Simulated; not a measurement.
# NbP

Method: r²SCAN, scalar-relativistic; no spin polarisation; PAW, 500 eV, 14×14×14 k-mesh, Gaussian smearing of 0.05 eV; PAW files: the program's generated set soft_2.

```
Nb P
1.0
    -1.66949    1.66949    5.72848
     1.66949   -1.66949    5.72848
     1.66949    1.66949   -5.72848
Nb P
2 2
Cartesian
  0.0000 0.0000 5.7266
  1.6695 0.0000 2.8624
  0.0000 0.0000 0.9485
  0.0000 1.6695 3.8128
```

The chain of runs began from a structure of the Materials Project database, expanded in volume; all values here are this work's own. Such entries can be computed or ordered models and not known phases.

Cell and atoms are those of this level's equilibrium.

The cell has space group I4_1md (read at 0.01 Å). In it the stress is 0.02, 0.02, -0.05, 0.00, 0.00, 0.00 GPa and the largest force component 0.003 eV/Å. Each change below starts from this cell, without further relaxation. Stress is in GPa, positive in compression, in the order xx, yy, zz, yz, xz, xy; energies are counted from the cell above and are free energies with the smearing's entropy, which match forces and stress in a metal.

Q: One atom was moved along a Cartesian axis, and these forces appeared. Which atom, and about how far?
```tsv
atom	Fx (eV/Å)	Fy	Fz
Nb1	0.074	0.000	-0.022
Nb2	0.897	0.000	-0.098
P3	0.131	0.000	-0.002
P4	-1.101	0.000	0.122
```

A: Atom 4 (P) is moved by 0.12 Å along x; the energy changes by 66.0 meV per cell.

Q: What stress follows from an engineering strain of 3 % in yz, atoms carried along?

A: 0.14, 0.24, 0.18, -4.45, 0.00, 0.00 GPa; the energy changes by 26.6 meV per cell.
| atom | Fx (eV/Å) | Fy | Fz |
| --- | --- | --- | --- |
| Nb1 | 0.000 | -0.079 | 0.023 |
| Nb2 | 0.000 | 0.324 | 0.004 |
| P3 | 0.000 | -0.190 | 0.000 |
| P4 | 0.000 | -0.055 | -0.027 |
The change of the stress over the strain gives a clamped-atom stiffness of about 148 GPa for this component.
In a harmonic crystal the energy would rise by V(½Cε² − σ₀ε), with σ₀ the stress of the unstrained cell, = 26.6 meV, which matches.

Q: All atoms and the cell are disturbed at random:
```
CELL_PARAMETERS angstrom
-1.64744 1.63090 5.72817
1.67805 -1.69278 5.75513
1.64898 1.69432 -5.74621
ATOMIC_POSITIONS crystal
Nb 0.52588 0.49020 0.03172
Nb 0.24413 0.77152 0.50268
P 0.04370 0.06865 0.94616
P 0.85154 0.33488 0.51943
```
Give the energy change, the stress and the forces.

A: 508.6 meV per cell; stress 4.86, 6.11, 4.02, 0.76, -0.36, 0.29 GPa.
```
atom  Fx (eV/Å)      Fy      Fz
 Nb1     -0.193  -2.435   1.623
 Nb2     -0.835   1.276  -1.730
  P3      0.701   1.975   0.278
  P4      0.327  -0.816  -0.170
```

The response to the phosphorus displacement follows the geometry of the Nb–P bonds. Each P sits in a trigonal prism of Nb, and for the moved atom the four bonds to Nb2 have components along x, while the two to Nb1 lie perpendicular to it. Nb2 therefore takes up most of the reaction, 0.897 eV/Å against 0.074 on Nb1, as expected for directional Nb 4d–P 3p bonding that resists stretching more than bending. The somewhat larger force on P3 shows that coupling beyond the nearest neighbours isn't negligible.

Under shear, the forces left on the atoms mean that a uniform strain doesn't satisfy all the bonds at once. Internal relaxation would lower the energy, so 148 GPa is an upper estimate of the relaxed shear stiffness. In the random structure the cell is only slightly compressed, and much of the positive normal stress probably comes from anharmonic repulsion in shortened contacts. The restoring response to these few distortions doesn't establish dynamical stability throughout the Brillouin zone.

Run times: 4 timed runs behind this (r2SCAN single point; inputs of 4 atoms) took 58 s to 2.2 min of wall time each, on 4 threads of Arm Neoverse V1. Launch command: `dft run input.yaml --threads 4 --pin off --max-ram 7168MiB --backend cpu --events-out ev --progress --plain --runs-dir out`. The hosts were shared with other jobs. The program was a development build.
